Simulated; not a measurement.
Input of a run:

Contents of input.yaml:

```yaml
crystal:
  lattice:
    - [-1.81, 1.81, 1.81]
    - [1.81, -1.81, 1.81]
    - [1.81, 1.81, -1.81]
  atoms:
    - { symbol: Zr, position: [0.0, 0.0, 0.0] }
hamiltonian:
  xc: r2scan
  pseudopotentials: { kind: paw }
  dispersion: rvv10
kpoints:
  mp_grid: { grid: [10, 10, 10] }
scf:
  occupations: { method: fermi_dirac, width: 0.05 }
output:
  forces: true
  stress: true
  eigenvalues: true
  write_density: true
  write_potential: true
  elf: true
  volumetric_format: npy
relax:
  f_tol: 0.01
  max_steps: 40
  cell: { stress_tol: 0.05 }
```

Potentials or basis: built-in PAW.

Command:

```console
$ dft run input.yaml --threads 2 --pin off --max-ram 5632MiB --backend cpu --events-out ev --progress --plain --runs-dir out
```

Task: What does it give for the relaxed cell?

Result: a = 3.087 Å, b = 3.087 Å, c = 3.087 Å, α = 109.47°, β = 109.47°, γ = 109.47°.

Task: Estimate the space group after relaxing (to 0.05 Å).

Result: Im-3m (No. 229).

Final structure:
```xyz
1
Lattice="-1.7823 1.7823 1.7823 1.7823 -1.7823 1.7823 1.7823 1.7823 -1.7823" Properties=species:S:1:pos:R:3 pbc="T T T"
Zr    0.0000    0.0000    0.0000
```

Time and hardware: the run behind this took 6.1 s of wall time on 2 threads of Arm Neoverse V2, with a peak memory of 0.39 GiB. The host was shared, so the time is rough. The program was a development build.
